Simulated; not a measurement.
**NaTiO2 under changes of volume**

One of the cells (10.613 Å³/atom); the others are scaled copies at fixed shape and fractional positions:

```
CELL_PARAMETERS angstrom
1.50659 0.86983 5.39905
-1.50659 0.86983 5.39905
0.00000 -1.73966 5.39905
ATOMIC_POSITIONS crystal
Ti 0.50000 0.50000 0.50000
Na 0.00000 0.00000 0.00000
O 0.23620 0.23620 0.23620
O 0.76380 0.76380 0.76380
```

The cell comes from a database or a generator and needn't be the stable form of this composition.

- Program: an electronic-structure code
- Functional: PBEsol
- Potentials or basis: built-in PAW
- Cutoff: 420 eV (not typed: the program's choice for these potentials)
- k mesh: 10 × 10 × 10
- Occupations: fermi-dirac, width 0.05 eV
- Spin: no spin polarisation

```tsv
volume (Å³/atom)	energy over the lowest point (meV/atom)	pressure (GPa)	largest force (eV/Å)
9.976	7.94	7.0	0.583
10.188	1.43	3.0	0.362
10.401	0.00	-0.6	0.158
10.613	?	?	?
10.825	10.25	-6.8	0.206
11.038	21.07	-9.4	0.368
11.250	35.14	-11.7	0.518
```

Q: What does the run at 10.613 Å³/atom give?

A: Energy over the lowest point 3.07 meV/atom; pressure -3.9 GPa; largest force 0.031 eV/Å.

Worked out: A Birch-Murnaghan fit of order 3 (a polynomial in V^(-2/3)) to the other rows has its minimum at 10.36 Å³/atom with B0 = V·E''(V) = 171 GPa and B' = 4.4 at fixed shape and positions, which overstates the stiffness. It gives 3.09 meV/atom at 10.613 Å³/atom, against the run's 3.07, and -dE/dV = -3.9 GPa, against -3.9.

Energies are extrapolated to zero smearing.

Caveats: an odd number of electrons without spin polarisation forces a metal; a magnetic or distorted state may lie lower; the PAW data sets come from PBE, with cores solved anew for the run's functional, which leaves a small shift of forces and pressure.

Timing: 7 timed runs behind this (PBEsol single point; inputs of 4 atoms) took 3.1 to 4.7 s of wall time each (median 3.3 s), on one thread of Intel Xeon at 2.3 GHz. Launch command: `dft run input.yaml --threads 1 --pin off --max-ram 3584MiB --backend cpu --events-out ev --progress --plain --runs-dir out`. The hosts were shared, and the program was a development build.
